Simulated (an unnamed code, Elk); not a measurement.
Files that Elk wrote for LaMg$_{3}$, in atomic units. All numbers below come from Elk 11.2.3 with local patches, DFT, PBE, all-electron APW+lo, Dirac cores, scalar-relativistic bands.

```xyz
4
Lattice="0.0000 3.7465 3.7465 3.7465 0.0000 3.7465 3.7465 3.7465 0.0000" Properties=species:S:1:pos:R:3 pbc="T T T"
La    0.0000    0.0000    0.0000
Mg    3.7465    3.7465    3.7465
Mg    1.8733    1.8733    1.8733
Mg    5.6197    5.6197    5.6197
```

The cell is COD entry 1522791, as deposited and not checked against the literature; nothing was relaxed. It is an old determination, and later ones may differ.

Sampling and basis: a Γ-centred 7×7×7 k mesh, Fermi–Dirac smearing of 0.0816 eV, R·Kmax = 8 on the mean sphere radius, lmax = 10, no spin polarisation; local orbitals for empty d or f shells were added to the species files; the unnamed code's LAPW agrees with Elk's plain run of this crystal in finding no gap (where the two part, Elk's levels and gaps are left out).

EVALCORE.OUT

```
Species :    1 (La), atom :    1
 n =  1, l =  0, k =  1 :   -1422.510391    
 n =  2, l =  0, k =  1 :   -225.9979204    
 n =  2, l =  1, k =  1 :   -213.1054560    
 n =  2, l =  1, k =  2 :   -197.9226011    
 n =  3, l =  0, k =  1 :   -48.00063510    
 n =  3, l =  1, k =  1 :   -42.56765546    
 n =  3, l =  1, k =  2 :   -39.60841670    
 n =  3, l =  2, k =  2 :   -30.09720550    
 n =  3, l =  2, k =  3 :   -29.46413578    
 n =  4, l =  0, k =  1 :   -9.352475690    
 n =  4, l =  1, k =  1 :   -7.353873106    
 n =  4, l =  1, k =  2 :   -6.724772950    
 n =  4, l =  2, k =  2 :   -3.449807869    
 n =  4, l =  2, k =  3 :   -3.340650285    
Species :    2 (Mg), atom :    1
 n =  1, l =  0, k =  1 :   -45.93877184    
Species :    2 (Mg), atom :    2
 n =  1, l =  0, k =  1 :   -45.93740241    
Species :    2 (Mg), atom :    3
 n =  1, l =  0, k =  1 :   -45.93740241
```

LINENGY.OUT

```
Species : 1 (La), atom : 1
 APW functions :
  l = 0, energy derivative = 0 :   0.1500000000    
  l = 1, energy derivative = 0 :   0.1500000000    
  l = 2, energy derivative = 0 :   0.1500000000    
  l = 3, energy derivative = 0 :   0.1500000000    
  l = 4, energy derivative = 0 :   0.1500000000    
  l = 5, energy derivative = 0 :   0.1500000000    
  l = 6, energy derivative = 0 :   0.1500000000    
  l = 7, energy derivative = 0 :   0.1500000000    
  l = 8, energy derivative = 0 :   0.1500000000    
  l = 9, energy derivative = 0 :   0.1500000000    
  l = 10, energy derivative = 0 :   0.1500000000    
 local-orbital functions :
  l.o. = 1, l = 0, energy derivative = 0 :   0.1500000000    
  l.o. = 1, l = 0, energy derivative = 1 :   0.1500000000    
  l.o. = 2, l = 1, energy derivative = 0 :   0.1500000000    
  l.o. = 2, l = 1, energy derivative = 1 :   0.1500000000    
  l.o. = 3, l = 2, energy derivative = 0 :   0.1500000000    
  l.o. = 3, l = 2, energy derivative = 1 :   0.1500000000    
  l.o. = 4, l = 0, energy derivative = 0 :   0.1500000000    
  l.o. = 4, l = 0, energy derivative = 0 :   -1.008110480    
  l.o. = 5, l = 1, energy derivative = 0 :   0.1500000000    
  l.o. = 5, l = 1, energy derivative = 0 :  -0.3770209031    
  l.o. = 6, l = 3, energy derivative = 0 :   0.5000000000    
  l.o. = 6, l = 3, energy derivative = 1 :   0.5000000000    
  l.o. = 7, l = 3, energy derivative = 0 :   0.5000000000    
  l.o. = 7, l = 3, energy derivative = 1 :   0.5000000000    
  l.o. = 7, l = 3, energy derivative = 2 :   0.5000000000    
Species : 2 (Mg), atom : 1
 APW functions :
  l = 0, energy derivative = 0 :   0.1500000000    
  l = 1, energy derivative = 0 :   0.1500000000    
  l = 2, energy derivative = 0 :   0.1500000000    
  l = 3, energy derivative = 0 :   0.1500000000    
  l = 4, energy derivative = 0 :   0.1500000000    
  l = 5, energy derivative = 0 :   0.1500000000    
  l = 6, energy derivative = 0 :   0.1500000000    
  l = 7, energy derivative = 0 :   0.1500000000    
  l = 8, energy derivative = 0 :   0.1500000000    
  l = 9, energy derivative = 0 :   0.1500000000    
  l = 10, energy derivative = 0 :   0.1500000000    
 local-orbital functions :
  l.o. = 1, l = 0, energy derivative = 0 :   0.1500000000    
  l.o. = 1, l = 0, energy derivative = 1 :   0.1500000000    
  l.o. = 2, l = 1, energy derivative = 0 :   0.1500000000    
  l.o. = 2, l = 1, energy derivative = 1 :   0.1500000000    
  l.o. = 3, l = 0, energy derivative = 0 :   0.1500000000    
  l.o. = 3, l = 0, energy derivative = 0 :   -2.586569094    
  l.o. = 4, l = 1, energy derivative = 0 :   0.1500000000    
  l.o. = 4, l = 1, energy derivative = 0 :   -1.364429228    
  l.o. = 5, l = 2, energy derivative = 0 :   0.3000000000    
  l.o. = 5, l = 2, energy derivative = 1 :   0.3000000000    
  l.o. = 6, l = 1, energy derivative = 0 :   0.1500000000    
  l.o. = 6, l = 1, energy derivative = 1 :   0.1500000000    
  l.o. = 6, l = 1, energy derivative = 2 :   0.1500000000    
  l.o. = 7, l = 2, energy derivative = 0 :   0.3000000000    
  l.o. = 7, l = 2, energy derivative = 1 :   0.3000000000    
  l.o. = 7, l = 2, energy derivative = 2 :   0.3000000000    
Species : 2 (Mg), atom : 2
 APW functions :
  l = 0, energy derivative = 0 :   0.1500000000    
  l = 1, energy derivative = 0 :   0.1500000000    
  l = 2, energy derivative = 0 :   0.1500000000    
  l = 3, energy derivative = 0 :   0.1500000000    
  l = 4, energy derivative = 0 :   0.1500000000    
  l = 5, energy derivative = 0 :   0.1500000000    
  l = 6, energy derivative = 0 :   0.1500000000    
  l = 7, energy derivative = 0 :   0.1500000000    
  l = 8, energy derivative = 0 :   0.1500000000    
  l = 9, energy derivative = 0 :   0.1500000000    
  l = 10, energy derivative = 0 :   0.1500000000    
 local-orbital functions :
  l.o. = 1, l = 0, energy derivative = 0 :   0.1500000000    
  l.o. = 1, l = 0, energy derivative = 1 :   0.1500000000    
  l.o. = 2, l = 1, energy derivative = 0 :   0.1500000000    
  l.o. = 2, l = 1, energy derivative = 1 :   0.1500000000    
  l.o. = 3, l = 0, energy derivative = 0 :   0.1500000000    
  l.o. = 3, l = 0, energy derivative = 0 :   -2.587012749    
  l.o. = 4, l = 1, energy derivative = 0 :   0.1500000000    
  l.o. = 4, l = 1, energy derivative = 0 :   -1.364978575    
  l.o. = 5, l = 2, energy derivative = 0 :   0.3000000000    
  l.o. = 5, l = 2, energy derivative = 1 :   0.3000000000    
  l.o. = 6, l = 1, energy derivative = 0 :   0.1500000000    
  l.o. = 6, l = 1, energy derivative = 1 :   0.1500000000    
  l.o. = 6, l = 1, energy derivative = 2 :   0.1500000000    
  l.o. = 7, l = 2, energy derivative = 0 :   0.3000000000    
  l.o. = 7, l = 2, energy derivative = 1 :   0.3000000000    
  l.o. = 7, l = 2, energy derivative = 2 :   0.3000000000    
Species : 2 (Mg), atom : 3
 APW functions :
  l = 0, energy derivative = 0 :   0.1500000000    
  l = 1, energy derivative = 0 :   0.1500000000    
  l = 2, energy derivative = 0 :   0.1500000000    
  l = 3, energy derivative = 0 :   0.1500000000    
  l = 4, energy derivative = 0 :   0.1500000000    
  l = 5, energy derivative = 0 :   0.1500000000    
  l = 6, energy derivative = 0 :   0.1500000000    
  l = 7, energy derivative = 0 :   0.1500000000    
  l = 8, energy derivative = 0 :   0.1500000000    
  l = 9, energy derivative = 0 :   0.1500000000    
  l = 10, energy derivative = 0 :   0.1500000000    
 local-orbital functions :
  l.o. = 1, l = 0, energy derivative = 0 :   0.1500000000    
  l.o. = 1, l = 0, energy derivative = 1 :   0.1500000000    
  l.o. = 2, l = 1, energy derivative = 0 :   0.1500000000    
  l.o. = 2, l = 1, energy derivative = 1 :   0.1500000000    
  l.o. = 3, l = 0, energy derivative = 0 :   0.1500000000    
  l.o. = 3, l = 0, energy derivative = 0 :   -2.587012749    
  l.o. = 4, l = 1, energy derivative = 0 :   0.1500000000    
  l.o. = 4, l = 1, energy derivative = 0 :   -1.364978575    
  l.o. = 5, l = 2, energy derivative = 0 :   0.3000000000    
  l.o. = 5, l = 2, energy derivative = 1 :   0.3000000000    
  l.o. = 6, l = 1, energy derivative = 0 :   0.1500000000    
  l.o. = 6, l = 1, energy derivative = 1 :   0.1500000000    
  l.o. = 6, l = 1, energy derivative = 2 :   0.1500000000    
  l.o. = 7, l = 2, energy derivative = 0 :   0.3000000000    
  l.o. = 7, l = 2, energy derivative = 1 :   0.3000000000    
  l.o. = 7, l = 2, energy derivative = 2 :   0.3000000000
```

(1) The reference level, the Fermi level, lies at 0.19569 Ha. How far below it, in eV, is the 2p3/2 level of the first atom?

Answers

(1) 5391.1 eV.

Wall time of the runs with 4 atoms in the input: unnamed code, 43 s on one thread (processor not recorded). Some hosts were shared, and the unnamed code was a development build.
